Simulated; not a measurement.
Zn2SeS under changes of volume

One of the cells (21.098 Å³/atom); the others are scaled copies at fixed shape and fractional positions:

```
Se Zn S
1.0
     3.90929    0.00000    0.00000
     0.00000    3.90929    0.00000
     0.00000    0.00000    5.52212
Se Zn S
1 2 1
Cartesian
  0.0000 0.0000 2.7611
  0.0000 1.9546 1.3084
  1.9546 0.0000 4.2137
  1.9546 1.9546 0.0000
```

The cell comes from a database or a generator and needn't be the stable form of this composition.

- Program: an electronic-structure code
- Functional: PBEsol
- Potentials or basis: all-electron LAPW, scalar-relativistic
- Cutoff: 317 eV (chosen from the basis error)
- Basis error allowed: 0.001 eV/atom
- k mesh: 7 × 7 × 5
- Occupations: fermi-dirac, width 0.05 eV
- Spin: no spin polarisation

| volume (Å³/atom) | energy over the lowest point (meV/atom) | pressure (GPa) | gap on the mesh (eV) | largest force (eV/Å) |
| --- | --- | --- | --- | --- |
| 19.832 | 9.52 | 3.5 | 1.74 | 0.042 |
| 20.254 | 2.58 | 1.8 | 1.65 | 0.029 |
| 20.676 | 0.00 | 0.2 | 1.57 | 0.017 |
| 21.098 | 1.32 | -1.2 | 1.49 | 0.006 |
| 21.520 | 6.13 | -2.4 | 1.41 | 0.003 |
| 21.942 | ? | ? | ? | ? |
| 22.364 | 24.78 | -4.6 | 1.27 | 0.021 |

**Question.** What does the run at 21.942 Å³/atom give?

**Answer.** Energy over the lowest point 14.06 meV/atom; pressure -3.6 GPa; gap on the mesh 1.34 eV; largest force 0.012 eV/Å.

Worked out: A Birch-Murnaghan fit of order 3 (a polynomial in V^(-2/3)) to the other rows has its minimum at 20.74 Å³/atom with B0 = V·E''(V) = 72 GPa and B' = 4.5 at fixed shape and positions, which overstates the stiffness. It gives 14.06 meV/atom at 21.942 Å³/atom, against the run's 14.06, and -dE/dV = -3.6 GPa, against -3.6. A straight line through the other rows of the gap, of slope -3.91 eV per unit of ln V (its deformation potential), gives 1.34 eV, against the run's 1.34.

Energies are extrapolated to zero smearing.

Spin-orbit coupling on Se is left out.

Run times: 7 timed runs behind this (PBEsol single point; inputs of 4 atoms) needed 17 to 18 s of wall time each (median 17 s), on 2 threads of Intel Xeon 6975P-C (Granite Rapids). Launch command: `dft run input.yaml --threads 2 --pin off --max-ram 8192MiB --backend cpu --events-out ev --progress --plain --runs-dir out`. The hosts were shared, and the program was a development build.
